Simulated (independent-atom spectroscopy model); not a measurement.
**ZrMnP: calculated X-ray and electron spectroscopy data**

Density 6.622 g/cm³ (from a DFT-relaxed cell); formula mass 177 g/mol; mass fractions Zr 51.5 %, Mn 31.0 %, P 17.5 %.

**X-ray fluorescence.** Simulated primary fluorescence of a thick homogeneous sample (Sherman equation, xraylib cascade cross sections); no secondary enhancement or detector response. Only a fixed set of main lines is modelled (Kα, Kβ; from Sc Lℓ, Lη, Lα, Lβ1-4,6,15, Lγ1-3; from Gd Mα and Mβ, which are rough), and Siegbahn partners within 80 eV are merged at their weighted mean. Lines under 1 keV or 0.3 % are left out.

Conditions: 17.479 keV photons, incidence 30°, take-off 60° from the surface.

```
energy (keV)  assignment  relative intensity  depth (μm)
       2.010     P Kα1,2                0.78         1.4
       2.042    Zr Lα1,2                 1.3         1.5
       2.124      Zr Lβ1                0.64         1.6
       5.895    Mn Kα1,2               100.0         5.3
       6.490    Mn Kβ1,3                16.7         6.6
```

The depth is the 1/e sampling depth of each line in this geometry.

**Electron mean free paths.** Calculated: TPP-2M for λ, Dirac partial waves of free atoms for elastic scattering, and the effective attenuation length L = λ(1 − 0.738 ω), ω being the single-scattering albedo. The TPP-2M gap parameter is set to 0, which shortens the paths if the solid is an insulator. Both formulas are extrapolated above 2 keV.

TPP-2M valence count per formula unit: 16; free-electron plasmon energy 22.3 eV.

```csv
energy (eV),inelastic λ (nm),elastic (nm),transport (nm),albedo,attenuation length (nm)
100,0.486,0.201,0.587,0.453,0.324
411,0.977,0.434,1.78,0.355,0.722
427,1.00,0.443,1.85,0.351,0.743
1400,2.38,0.880,7.86,0.232,1.97
2000,3.15,1.10,12.9,0.196,2.69
3000,4.36,1.43,23.2,0.158,3.85
5000,6.63,2.03,50.3,0.116,6.06
10000,11.9,3.36,150,0.073,11.2
```

**Core-loss edges.** Simulated for a thin specimen: atoms × partial cross section (first Born approximation, Dirac-Hartree-Slater continuum), single scattering, no white lines or giant resonances. The tabulated P 2p energy lies about 5 eV above that of elemental phosphorus, near the values of phosphates. Listed are K, p, d and f edges from 35 to 3200 eV; where a pair is split by more than 0.35 of the window only the lower edge is given, and overlap of windows is ignored.

Conditions: 80 keV beam, collection semi-angle 20 mrad, window 50 eV.

```csv
edge (eV),assignment,relative intensity,cross section (b)
47,"Mn M2,3",73.5,48800
135,"P L2,3",100.0,66300
179,"Zr M4,5",39.1,26000
330,"Zr M2,3",5.2,3430
639,"Mn L2,3",4.0,2630
2146,P K,0.039,25.8
2223,Zr L3,0.076,50.4
```

**Photon attenuation.** Mixture-rule values, computed from tabulated elemental coefficients (Elam et al. 2002): photoabsorption, coherent and incoherent scattering.

```
hν (keV)  μ/ρ (cm²/g)  half-value layer (mm)  photo (%)  coherent (%)  incoherent (%)
    2.58         1829               0.000572       99.8           0.2             0.0
       5        332.6                0.00315       99.1           0.9             0.0
    14.4        34.05                 0.0307       96.7           3.0             0.3
   17.48        19.95                 0.0525       95.5           4.0             0.5
    39.4        7.283                  0.144       94.9           3.4             1.7
      50        3.797                  0.276       92.2           4.4             3.4
   59.54        2.366                  0.442       89.3           5.3             5.5
     100       0.6343                   1.65       72.4           8.0            19.6
   122.1       0.4095                   2.56       61.9           8.6            29.5
     200       0.1802                   5.81       32.5           7.8            59.6
```
